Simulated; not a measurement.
# CdTe: response to strain

Aim: deform CdTe (z strained by +2 % at fixed volume) and compute stress, forces and field gradients with LAPW, PAW and all-electron datasets made for the crystal.

Computed with an electronic-structure code (DFT r²SCAN, scalar-relativistic, unless a step's input says otherwise).

1 further run of the same task is left out (it didn't finish).

## Step 1: The system as given

Symmetry: Fm-3m, No. 225, cubic system. Conventional cell: a = 6.133 Å, b = 6.133 Å, c = 6.133 Å, α = 90.00°, β = 90.00°, γ = 90.00°. Around Cd (site symmetry m-3m) lie 6 Te at 3.07 Å. Te (site symmetry m-3m) is surrounded by 6 Cd at 3.07 Å.

Structure file:

```cif
data_structure
_symmetry_space_group_name_H-M 'Fm-3m'
_symmetry_Int_Tables_number 225
_cell_length_a 6.1331
_cell_length_b 6.1331
_cell_length_c 6.1331
_cell_angle_alpha 90.000
_cell_angle_beta 90.000
_cell_angle_gamma 90.000
_cell_volume 230.70
loop_
_atom_site_label
_atom_site_type_symbol
_atom_site_symmetry_multiplicity
_atom_site_Wyckoff_symbol
_atom_site_fract_x
_atom_site_fract_y
_atom_site_fract_z
_atom_site_occupancy
Cd1 Cd 4 a 0.00000 0.00000 0.00000 1
Te1 Te 4 b 0.50000 0.00000 0.00000 1
```

The file gives the conventional cell by its symmetry; the runs use the cell typed in the input.

Atoms are numbered in the order of the input: Cd1, Te2.

## Step 2: After the deformation

Space group Fm-3m before, I4/mmm after.

## Step 3: LAPW, all electrons

input.yaml

```yaml
crystal:
  lattice:
    - [0.0, 3.03635081, 3.12789528]
    - [3.03635081, 0.0, 3.12789528]
    - [3.03635081, 3.03635081, 0.0]
  atoms:
    - { symbol: Cd, position: [0.0, 0.0, 0.0] }
    - { symbol: Te, position: [0.5, 0.5, 0.5] }
kpoints:
  mp_grid: { grid: [10, 10, 10] }
scf:
  occupations: { method: fermi_dirac, width: 0.03 }
hamiltonian:
  xc: r2scan
  pseudopotentials: { kind: all_electron, lapw: { basis_error: 0.001 } }
output:
  forces: true
  stress: true
  eigenvalues: true
```

Launch:

```sh
> dft run input.yaml --threads 1 --pin off --max-ram 2048MiB --backend cpu --events-out ev --progress --plain --runs-dir out
```

Log (excerpt; [...] marks lines left out):

```text
LAPW: plane waves up to 7.372 Å⁻¹, error target 1.0e-3 eV per atom; small_component_spin mean_spin; Cd in spheres of 1.538 Å, 20 of its electrons in bands, Dirac shells []; Te in spheres of 1.498 Å, 24 of its electrons in bands, Dirac shells []
[...]
Pseudopotentials: kind: all_electron
Pseudopotential: Cd, LAPW, valence charge 20, Koelling and Harmon's equation, gaussian nucleus
Pseudopotential: Te, LAPW, valence charge 24, Koelling and Harmon's equation, gaussian nucleus
Functional definition: r2SCAN
[...]
Crystal: 2 atoms, lattice volume = 57.675 Å³
Basis set: ecut = 207.04075836585938 eV, 371 PW (Γ), exchange–correlation at level 3
Bands: 27, of which v1, the nominal top of the filled ones, is band 22 counted from 1 (21 counted from 0)
Symmetry: 16 space group operations
Space group: I4/mmm (ITA 139), of the structure as read, at distance tolerance 3.9e-5 Å
k-points: 102 of 1000
[...]
SCF iter   1: F=—  HF=-337167.402744 eV  |F-HF|=—  |Δ(HF+E_count)|=         —  Δρ=2.21e-2  dr2=6.64e-1  dr2_τ=1.37e-1  ethr=1.51e-3  ⟨swp⟩=2.1  Hψ=17600  notcnv=0
[...]
the basis was enlarged: its passes take 282.0 KiB over the memory plan, 1 of 1 planned eigensolver slots
[...]
SCF iter  10: F=-337167.263779 eV  HF=-337167.263779 eV  |F-HF|=2.33e-9  |Δ(HF+E_count)|=  2.33e-10  Δρ=3.81e-6  dr2=9.55e-9  dr2_τ=3.16e-8  ethr=7.95e-10  ⟨swp⟩=2.6  Hψ=8031  notcnv=0
[...]
SCF converged after 10 iterations
Free energy (F): -337167.263779 eV
[...]
E sigma→0 (E₀):  -337167.262387 eV
Entropy (-TS):   -0.002783 eV (-1.392 meV/atom)
Fermi energy:    11.251831 eV
[...]
--- Forces (eV/Å), atoms counted from 1 ---
  atom   1  Cd    -0.00000000     0.00000000    -0.00000000
  atom   2  Te     0.00000000    -0.00000000    -0.00000000
[...]
--- Stress (GPa, compression-positive) ---
       -0.716335       0.000000      -0.000000
        0.000000      -0.716335      -0.000000
       -0.000000      -0.000000      -2.060030
  P = ⅓ Tr σ = -1.1642 GPa (-11.642 kbar)
--- Band table (eV; the first three rows and the last of 102) ---
[...]
```

Wall time 29 s (1 thread of Arm Neoverse V2, shared host); peak memory 0.59 GiB.

In short: pressure -1.16 GPa; no gap.

## Step 4: PAW with frozen cores

input.yaml: that of step 3 with these lines changed.

```diff
@@ -14,3 +14,3 @@
   xc: r2scan
-  pseudopotentials: { kind: all_electron, lapw: { basis_error: 0.001 } }
+  pseudopotentials: { kind: paw }
 output:
@@ -19 +19,2 @@
   eigenvalues: true
+  efg: { contact_densities: true }
```

Launch:

```sh
> dft run input.yaml --threads 1 --pin off --max-ram 2048MiB --backend cpu --events-out ev --progress --plain --runs-dir out
```

Log (excerpt; [...] marks lines left out):

```text
Cd, Te: output.efg is read without spin–orbit coupling, which moves field gradients at and beside such atoms by some per cent and up to a factor of two; PAW files take it under magnetization.noncollinear and magnetization.spin_orbit
[...]
Pseudopotentials: kind: paw
Pseudopotential: Cd, paw, valence charge 20, recommended cutoff 500 eV (meta_gga)
Pseudopotential: Te, paw, valence charge 16, recommended cutoff 500 eV (meta_gga)
[... 1 set-up line as earlier in the session ...]
[...]
Crystal: 2 atoms, lattice volume = 57.675 Å³
Basis set: ecut = 500 eV, 1443 PW (Γ), exchange–correlation on 128×128×128 points (64 copies of the dense FFT grid, shifted against one another)
Bands: 22, of which v1, the nominal top of the filled ones, is band 18 counted from 1 (17 counted from 0)
[... 2 set-up lines as earlier in the session ...]
[...]
Free energy (F): -15263.797478 eV
[...]
E sigma→0 (E₀):  -15263.796088 eV
Entropy (-TS):   -0.002780 eV (-1.390 meV/atom)
Fermi energy:    9.643945 eV
[...]
--- Forces (eV/Å), atoms counted from 1 ---
  atom   1  Cd     0.00000000     0.00000000     0.00000000
  atom   2  Te     0.00000000    -0.00000000    -0.00000000
[...]
--- Stress (GPa, compression-positive) ---
       -0.724040       0.000000      -0.000000
        0.000000      -0.724040      -0.000000
       -0.000000      -0.000000      -2.069849
  P = ⅓ Tr σ = -1.1726 GPa (-11.726 kbar)
--- PAW observables at the nuclei: V_zz in 10²¹ V/m², potentials from the cell's mean, atoms counted from 1 ---
  atom   1  Cd V_zz =    +1.946627   η = 0.0000   by run symmetry: allowed
            electrostatic potential = -7706.470324 V   contact ρ = 1035224.893614 e/Å³
  atom   2  Te V_zz =    -4.987456   η = 0.0000   by run symmetry: allowed
            electrostatic potential = -8648.905888 V   contact ρ = 1467816.553692 e/Å³
--- Band table (eV; the first three rows and the last of 102) ---
[... band rows left out ...]
[...]
```

Wall time 17 s (1 thread of Arm Neoverse V2, shared host); peak memory 0.57 GiB.

Result: pressure -1.17 GPa; no gap; Vzz Cd1 1.95 (η = 0.00), Te2 -4.99 (η = 0.00) (10²¹ V/m²).

## Step 5: Datasets made for this crystal

input.yaml: that of step 4 with these lines changed.

```diff
@@ -14,3 +14,3 @@
   xc: r2scan
-  pseudopotentials: { kind: paw }
+  pseudopotentials: { kind: all_electron, datasets: crystal }
 output:
```

Launch:

```sh
> dft run input.yaml --threads 1 --pin off --max-ram 2048MiB --backend cpu --events-out ev --progress --plain --runs-dir out
```

Log (excerpt; [...] marks lines left out):

```text
[...]
Cd, Te: output.efg is read without spin–orbit coupling, which moves field gradients at and beside such atoms by some per cent and up to a factor of two; PAW files take it under magnetization.noncollinear and magnetization.spin_orbit
[...]
[... 1 set-up line as earlier in the session ...]
Pseudopotential: Cd, paw, valence charge 20, recommended cutoff 240 eV (normal), Koelling and Harmon's equation, gaussian nucleus
Pseudopotential: Te, paw, valence charge 16, recommended cutoff 240 eV (normal), Koelling and Harmon's equation, gaussian nucleus
[... 1 set-up line as earlier in the session ...]
[...]
Crystal: 2 atoms, lattice volume = 57.675 Å³
Basis set: ecut = 240 eV, 515 PW (Γ), exchange–correlation on 90×90×90 points (27 copies of the dense FFT grid, shifted against one another)
Bands: 22, of which v1, the nominal top of the filled ones, is band 18 counted from 1 (17 counted from 0)
[...]
  atom   2  Te     0.00000000    -0.00000000    -0.00000000
[...]
--- Stress (GPa, compression-positive) ---
       -0.720858       0.000000      -0.000000
        0.000000      -0.720858      -0.000000
       -0.000000      -0.000000      -2.062174
  P = ⅓ Tr σ = -1.1680 GPa (-11.680 kbar)
--- PAW observables at the nuclei: V_zz in 10²¹ V/m², potentials from the cell's mean, atoms counted from 1 ---
  atom   1  Cd V_zz =    +2.001776   η = 0.0000   by run symmetry: allowed
            electrostatic potential = -7706.912692 V   contact ρ = 1034173.072262 e/Å³
  atom   2  Te V_zz =    -5.034386   η = 0.0000   by run symmetry: allowed
            electrostatic potential = -8649.155583 V   contact ρ = 1466074.187144 e/Å³
--- Band table (eV; the first three rows and the last of 102) ---
  k-point 0: bands = ["-93.9901", "-54.1415", "-54.1415", "-54.1404", "-25.6250", "-25.6157", "-25.6030", "-25.6002", "-25.6002", "-0.6046", "2.5847", "2.6049", "2.6142", "2.6378", "2.6378", "10.7117", "10.7117", "10.9055", "12.1240", "18.7362"]
[...]
```

Wall time 32 s (1 thread of Arm Neoverse V2, shared host); peak memory 0.68 GiB.

In short: pressure -1.17 GPa; no gap; Vzz Cd1 2.00 (η = 0.00), Te2 -5.03 (η = 0.00) (10²¹ V/m²).

## Step 6: Stress and forces compared

Stress (GPa, compression positive):

| method | xx | yy | zz | yz | xz | xy |
| --- | --- | --- | --- | --- | --- | --- |
| LAPW | -0.72 | -0.72 | -2.06 | 0.00 | 0.00 | 0.00 |
| PAW | -0.72 | -0.72 | -2.07 | 0.00 | 0.00 | 0.00 |
| crystal datasets | -0.72 | -0.72 | -2.06 | 0.00 | 0.00 | 0.00 |

| method | pressure (GPa) | Vzz Cd1 (10²¹ V/m²) | Vzz Te2 (10²¹ V/m²) | SCF cycles, all passes | time |
| --- | --- | --- | --- | --- | --- |
| LAPW | -1.16 | – | – | 10 | 29 s |
| PAW | -1.17 | 1.95 | -4.99 | 7 | 17 s |
| crystal datasets | -1.17 | 2.00 | -5.03 | 13 | 32 s |

## Step 7: Summary of results

```
                                 quantity                                              value
                                 pressure  LAPW -1.16, PAW -1.17, crystal datasets -1.17 GPa
largest shear or deviatoric stress (LAPW)                                           0.90 GPa
```

What this shows: The largest part of the stress beyond the pressure is 0.90 GPa in size, in the zz component; the atoms are carried along and not relaxed. No run of the undeformed cell stands beside it, so the pressure holds what the given cell had before the change. PAW: stress within 0.01 GPa of LAPW. Crystal datasets: stress within 0.01 GPa of LAPW. Spin-orbit coupling is left out, though the cell holds Te; in elements this heavy it can shift bands and gaps by tenths of an eV.
